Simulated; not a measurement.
This was printed by a script on the DFT code, driven from Python, for an equation of state with a fit of HfPd, space group Pm-3m. What did the script look like? Use (first run): PBEsol, PAW, cutoff 470 eV, 7×7×7 k-points, Fermi-Dirac smearing of 0.05 eV.

```cif
data_structure
_symmetry_space_group_name_H-M 'P 1'
_symmetry_Int_Tables_number 1
_cell_length_a 3.3056
_cell_length_b 3.3056
_cell_length_c 3.3056
_cell_angle_alpha 90.000
_cell_angle_beta 90.000
_cell_angle_gamma 90.000
_cell_volume 36.12
loop_
_atom_site_label
_atom_site_type_symbol
_atom_site_fract_x
_atom_site_fract_y
_atom_site_fract_z
_atom_site_occupancy
Hf1 Hf 0.00000 0.00000 0.00000 1
Pd1 Pd 0.50000 0.50000 0.50000 1
```

```console
$ python hfpd.py
INFO V =  16.9763 A^3/atom  F = -11252.94177 eV/atom  P =    7.473 GPa
INFO V =  17.3375 A^3/atom  F = -11252.95412 eV/atom  P =    3.555 GPa
INFO V =  17.6987 A^3/atom  F = -11252.95809 eV/atom  P =    0.017 GPa
INFO V =  18.0599 A^3/atom  F = -11252.95446 eV/atom  P =   -3.179 GPa
INFO V =  18.4211 A^3/atom  F = -11252.94399 eV/atom  P =   -6.065 GPa
INFO V =  18.7823 A^3/atom  F = -11252.92733 eV/atom  P =   -8.666 GPa
INFO V =  19.1435 A^3/atom  F = -11252.90511 eV/atom  P =  -11.006 GPa
INFO V0 = 17.7004 A^3/atom, B0 = 164.6 GPa, dB/dP = 4.03
```

One script that gives this output:

Script `hfpd.py`:
```python
'''Equation of state of HfPd.'''

import logging
import sys

import dft as az
import numpy as np

logging.basicConfig(stream=sys.stdout, format='%(levelname)s %(message)s')
log = logging.getLogger('calc')
log.setLevel(logging.INFO)

VECTORS = np.array([
    [3.305584, 0.0, 0.0],
    [0.0, 3.305584, 0.0],
    [0.0, 0.0, 3.305584],
])
SITES = [
    ('Hf', (0.0, 0.0, 0.0)),
    ('Pd', (0.5, 0.5, 0.5)),
]


def crystal_on(cell):
    crystal = az.Crystal(lattice=az.Lattice.of(cell))
    for symbol, position in SITES:
        crystal = crystal.atom(symbol, position)
    return crystal


def main() -> None:
    # uniform scaling of the cell
    volumes, energies, pressures = [], [], []
    for scale in np.linspace(0.94, 1.06, 7):
        cell = VECTORS * scale ** (1 / 3)
        calculation = (
            crystal_on(cell).calculation()
            .scf(extra_bands=4, algorithm='direct_min')
            .occupations('fermi_dirac', width=0.05)
            .basis(470)
            .accuracy('medium')
            .functional(az.Functional.PBESOL)
            .kpoints(7, 7, 7)
            .stress()
        )
        summary = calculation.run(threads=1, backend='cpu').report
        volumes.append(abs(np.linalg.det(cell)) / len(SITES))
        energies.append(summary['free_energy_ev'] / len(SITES))
        pressures.append(np.trace(summary['stress_gpa']) / 3)
        log.info(f'V = {volumes[-1]:8.4f} A^3/atom  F = {energies[-1]:.5f} eV/atom  P = {pressures[-1]:8.3f} GPa')

    # third-order Birch-Murnaghan: a cubic in V^(-2/3)
    x = np.array(volumes) ** (-2 / 3)
    poly = np.polynomial.Polynomial.fit(x, energies, 3).convert()
    roots = poly.deriv().roots()
    x0 = min((r.real for r in roots if abs(r.imag) < 1e-9 and poly.deriv(2)(r.real) > 0), key=lambda r: abs(r - x.mean()))
    v0 = x0 ** -1.5
    b0 = 4 / 9 * poly.deriv(2)(x0) * v0 ** (-7 / 3) * 160.21766
    b1 = 4 + 2 / 3 * x0 * poly.deriv(3)(x0) / poly.deriv(2)(x0)
    log.info(f'V0 = {v0:.4f} A^3/atom, B0 = {b0:.1f} GPa, dB/dP = {b1:.2f}')


if __name__ == '__main__':
    main()
```

A third-order Birch-Murnaghan fit through the 7 points has its minimum at 17.70 Å³ an atom, 2.0 % below the typed cell, with a bulk modulus of 165 GPa and dB/dP = 4.0. From that minimum the energy rises by 16.3 meV an atom on the compressed side and 53.0 meV on the expanded side.

Reading the output:
- These settings explore the input space; cutoff and mesh may be short of convergence.
- No spin polarisation was allowed.
- For a metal this k-point mesh is coarse: on a finer one energies can move by several to tens of meV an atom and pressures by half a GPa or more, differences at one mesh by less.
- Pressure is positive in compression.
- Spin-orbit coupling, which matters for elements this heavy, is left out.
- The structure comes from a database of computed cells and needn't be a stable or known phase.
- Run time: 40 s on 1 thread of Arm Neoverse V1, on a shared host, peak memory 0.41 GiB.

(Lines on the test bed's own set-up are left out of the output.)
